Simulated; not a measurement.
HfTe3 under changes of volume

One of the cells (30.571 Å³/atom); the others are scaled copies at fixed shape and fractional positions:

```
Hf Te
1.0
     5.94675    0.00000    0.00000
     0.00000    3.98451    0.00000
    -1.41911    0.00000   10.32160
Hf Te
2 6
Direct
  0.71275 0.25000 0.84097
  0.28725 0.75000 0.15903
  0.09764 0.25000 0.32667
  0.90236 0.75000 0.67333
  0.23738 0.25000 0.95047
  0.76262 0.75000 0.04953
  0.56135 0.25000 0.32003
  0.43865 0.75000 0.67997
```

The cell is a database's computed one.

```yaml
Program: an electronic-structure code
Functional: PBEsol
Potentials_or_basis: built-in PAW
Cutoff: "420 eV (not typed: the program's choice for these potentials)"
k_mesh: 5 × 7 × 3
Occupations: fermi-dirac, width 0.05 eV
Spin: no spin polarisation
```

```tsv
volume (Å³/atom)	energy over the lowest point (meV/atom)	pressure (GPa)	largest force (eV/Å)
28.737	4.23	1.9	0.815
29.348	0.00	0.4	0.588
29.960	1.26	-1.0	0.395
30.571	?	?	?
31.183	18.04	-3.3	0.289
31.794	32.62	-4.3	0.400
32.405	50.79	-5.2	0.537
```

Question: What does the run at 30.571 Å³/atom give?

Answer: Energy over the lowest point 7.44 meV/atom; pressure -2.2 GPa; largest force 0.269 eV/Å.

Worked out: A Birch-Murnaghan fit of order 3 (a polynomial in V^(-2/3)) to the other rows has its minimum at 29.51 Å³/atom with B0 = V·E''(V) = 67 GPa and B' = 4.1 at fixed shape and positions, which overstates the stiffness. It gives 7.43 meV/atom at 30.571 Å³/atom, against the run's 7.44, and -dE/dV = -2.2 GPa, against -2.2.

Energies are extrapolated to zero smearing.

Caveats: this functional lacks dispersion, which binds the layers, so the pressure and a relaxed spacing across them are unreliable; the PAW data sets come from PBE, with cores solved anew for the run's functional, which leaves a small shift of forces and pressure.

Time and hardware: 7 timed runs behind this (PBEsol single point; inputs of 8 atoms) needed 7.6 to 13 s of wall time each (median 8.3 s), on 4 threads of Arm Neoverse V2. Launch command: `dft run input.yaml --threads 4 --pin off --max-ram 11264MiB --backend cpu --events-out ev --progress --plain --runs-dir out`. The hosts were shared, so the times are rough. The program was a development build.
